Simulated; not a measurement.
**Two inputs for SiS2 with nitrogen replacing Si**

This input was run with an electronic-structure code:

```yaml
crystal:
  lattice:
    - [-2.782, 4.7725, 8.328]
    - [5.564, -9.545, 0.0]
    - [5.564, 9.545, -5.552]
  atoms:
    - { symbol: "N", position: [0.5, 0.25, 0.0] }
    - { symbol: Si, position: [0.5, 0.25, 0.5] }
    - { symbol: Si, position: [0.8333333333, 0.9166666667, 0.0] }
    - { symbol: Si, position: [0.8333333333, 0.9166666667, 0.5] }
    - { symbol: Si, position: [0.1666666667, 0.5833333333, 0.0] }
    - { symbol: Si, position: [0.1666666667, 0.5833333333, 0.5] }
    - { symbol: Si, position: [0.1666666667, 0.0833333333, 0.0] }
    - { symbol: Si, position: [0.1666666667, 0.0833333333, 0.5] }
    - { symbol: Si, position: [0.5, 0.75, 0.0] }
    - { symbol: Si, position: [0.5, 0.75, 0.5] }
    - { symbol: Si, position: [0.8333333333, 0.4166666667, 0.0] }
    - { symbol: Si, position: [0.8333333333, 0.4166666667, 0.5] }
    - { symbol: S, position: [0.109, 0.0998, 0.1635] }
    - { symbol: S, position: [0.109, 0.0998, 0.6635] }
    - { symbol: S, position: [0.4423333333, 0.7664666667, 0.1635] }
    - { symbol: S, position: [0.4423333333, 0.7664666667, 0.6635] }
    - { symbol: S, position: [0.7756666667, 0.4331333333, 0.1635] }
    - { symbol: S, position: [0.7756666667, 0.4331333333, 0.6635] }
    - { symbol: S, position: [0.5576666667, 0.2335333333, 0.3365] }
    - { symbol: S, position: [0.5576666667, 0.2335333333, 0.8365] }
    - { symbol: S, position: [0.891, 0.9002, 0.3365] }
    - { symbol: S, position: [0.891, 0.9002, 0.8365] }
    - { symbol: S, position: [0.2243333333, 0.5668666667, 0.3365] }
    - { symbol: S, position: [0.2243333333, 0.5668666667, 0.8365] }
    - { symbol: S, position: [0.3031333333, 0.9880666667, 0.4547] }
    - { symbol: S, position: [0.3031333333, 0.9880666667, 0.9547] }
    - { symbol: S, position: [0.6364666667, 0.6547333333, 0.4547] }
    - { symbol: S, position: [0.6364666667, 0.6547333333, 0.9547] }
    - { symbol: S, position: [0.9698, 0.3214, 0.4547] }
    - { symbol: S, position: [0.9698, 0.3214, 0.9547] }
    - { symbol: S, position: [0.3635333333, 0.3452666667, 0.0453] }
    - { symbol: S, position: [0.3635333333, 0.3452666667, 0.5453] }
    - { symbol: S, position: [0.6968666667, 0.0119333333, 0.0453] }
    - { symbol: S, position: [0.6968666667, 0.0119333333, 0.5453] }
    - { symbol: S, position: [0.0302, 0.6786, 0.0453] }
    - { symbol: S, position: [0.0302, 0.6786, 0.5453] }
total_charge: 1
kpoints:
  mp_grid: { grid: [1, 1, 1] }
scf:
  occupations: { method: fermi_dirac, width: 0.01 }
hamiltonian:
  xc: pbe
  pseudopotentials: { kind: paw }
output:
  forces: true
  stress: true
  populations: true
  efg:
    quadrupole_moments_barn: { "N": 0.02044, S: -0.0694 }
    contact_densities: true
```

It converged. Of its output the block on the nuclei alone is shown, without the SCF iterations, energies, forces and stress (one atom of each set, the first 14 sets):

```
--- PAW observables at the nuclei: V_zz in 10²¹ V/m², potentials from the cell's mean, atoms counted from 1 ---
  atom   1  N  V_zz =    +1.363395   η = 0.2109   by run symmetry: allowed   C_q = +0.6738 MHz
            electrostatic potential = -506.927003 V   contact ρ = 1425.592292 e/Å³
  atom   2  Si V_zz =    -0.610443   η = 0.7088   by run symmetry: allowed
            electrostatic potential = -1353.510068 V   contact ρ = 12807.873954 e/Å³
  atom   3  Si V_zz =    -0.567966   η = 0.7789   by run symmetry: allowed
            electrostatic potential = -1353.547323 V   contact ρ = 12807.910742 e/Å³
  atom   4  Si V_zz =    -0.608450   η = 0.6733   by run symmetry: allowed
            electrostatic potential = -1353.576513 V   contact ρ = 12807.867065 e/Å³
  atom   5  Si V_zz =    -0.587104   η = 0.9299   by run symmetry: allowed
            electrostatic potential = -1353.531050 V   contact ρ = 12807.900024 e/Å³
  atom   6  Si V_zz =    -0.601905   η = 0.7053   by run symmetry: allowed
            electrostatic potential = -1353.545029 V   contact ρ = 12807.864248 e/Å³
  atom   7  Si V_zz =    -1.017383   η = 0.4642   by run symmetry: allowed
            electrostatic potential = -1353.741405 V   contact ρ = 12808.096427 e/Å³
  atom   8  Si V_zz =    -0.606751   η = 0.6683   by run symmetry: allowed
            electrostatic potential = -1353.541089 V   contact ρ = 12807.878840 e/Å³
  atom   9  Si V_zz =    -0.592598   η = 0.7116   by run symmetry: allowed
            electrostatic potential = -1353.486370 V   contact ρ = 12807.890214 e/Å³
  atom  10  Si V_zz =    -0.587631   η = 0.6470   by run symmetry: allowed
            electrostatic potential = -1353.573258 V   contact ρ = 12807.858553 e/Å³
  atom  11  Si V_zz =    -1.234249   η = 0.3372   by run symmetry: allowed
            electrostatic potential = -1353.764604 V   contact ρ = 12808.041526 e/Å³
  atom  12  Si V_zz =    -0.589718   η = 0.6806   by run symmetry: allowed
            electrostatic potential = -1353.512843 V   contact ρ = 12807.874206 e/Å³
  atom  13  S  V_zz =   -10.737318   η = 0.7455   by run symmetry: allowed   C_q = +18.0181 MHz
            electrostatic potential = -1629.467079 V   contact ρ = 19769.522465 e/Å³
  atom  14  S  V_zz =   -10.670205   η = 0.7771   by run symmetry: allowed   C_q = +17.9055 MHz
            electrostatic potential = -1629.429822 V   contact ρ = 19769.660196 e/Å³
```

Task: Can these gradients be trusted, and how do they compare with a run on standard settings?

Result: Not as converged values. Against the standard input the change is `kpoints.mp_grid.grid`: [3, 3, 2] → [1, 1, 1]. A site carries the number of its first atom; V_zz in 10²¹ V/m².

| site | atom | V_zz standard | η standard | V_zz here | η here |
| --- | --- | --- | --- | --- | --- |
| N | 1 | 1.57 | 0.17 | 1.36 | 0.21 |
| Si3 | 3 | -0.55 | 0.47 | -0.57 | 0.78 |
| Si5 | 5 | -0.54 | 0.50 | -0.59 | 0.93 |
| S13 | 13 | -11.01 | 0.77 | -10.74 | 0.75 |
| S17 | 17 | 28.2 | 0.74 | 27.6 | 0.75 |
| S19 | 19 | -11.17 | 0.76 | -10.49 | 0.77 |
| S20 | 20 | 28.3 | 0.74 | 27.3 | 0.76 |
| S22 | 22 | -11.00 | 0.77 | -10.65 | 0.76 |
| S24 | 24 | -10.85 | 0.79 | -9.91 | 0.81 |
| S26 | 26 | 28.1 | 0.73 | 27.2 | 0.75 |
| S27 | 27 | -11.58 | 0.75 | -11.61 | 0.78 |
| S31 | 31 | 28.3 | 0.73 | 27.2 | 0.74 |

The largest change of V_zz is on S31, from 28.3 to 27.2. The whole tensor moves most on S26, by 2.82 along its most changed direction. In per cent, |V_zz| changes by -9 to 0 on S (all sites that start above 2). Where |V_zz| stays above 0.1 and the axes keep their order, η moves most on Si5, from 0.50 to 0.93. On N V_xx and V_yy change places (or their axes turn by over 50°), so the two values of η hide a larger change. The table leaves out 24 of the 36 sites, with |V_zz| up to 11.72; their tensors move by 0.88 at most along any direction. The statements above cover all sites. SCF iterations: 17 and 20. In the changed run the k-mesh is coarser than the standard one, so its values aren't converged ones.

On the reference run: The run isn't spin-polarised, and a state with spin may lie lower. The defect repeats with the cell of 36 atoms, so it feels its images: sites between two images don't show the values beside a lone defect, and zeros or small values of η there can come from the images' arrangement. S and Si carry a gradient in the pure host already, so the values there aren't the defect's effect alone. A uniform background compensates the cell's charge. The defect cell has no gap above 0.1 eV on its mesh, so the values can hang on the smearing and the k-mesh. The neighbours have not yet relaxed around the defect (largest force 1.8 eV/Å), so a real crystal will differ.

Run times: of two timed runs behind this (inputs of 36 atoms), the shorter took 54 s of wall time and the longer 8.6 min, on one thread of Arm Neoverse N1. Launch command: `dft run input.yaml --threads 1 --pin off --max-ram 3072MiB --backend cpu --events-out ev --progress --plain --runs-dir out`. The machines were shared with other jobs. The program was a development build.
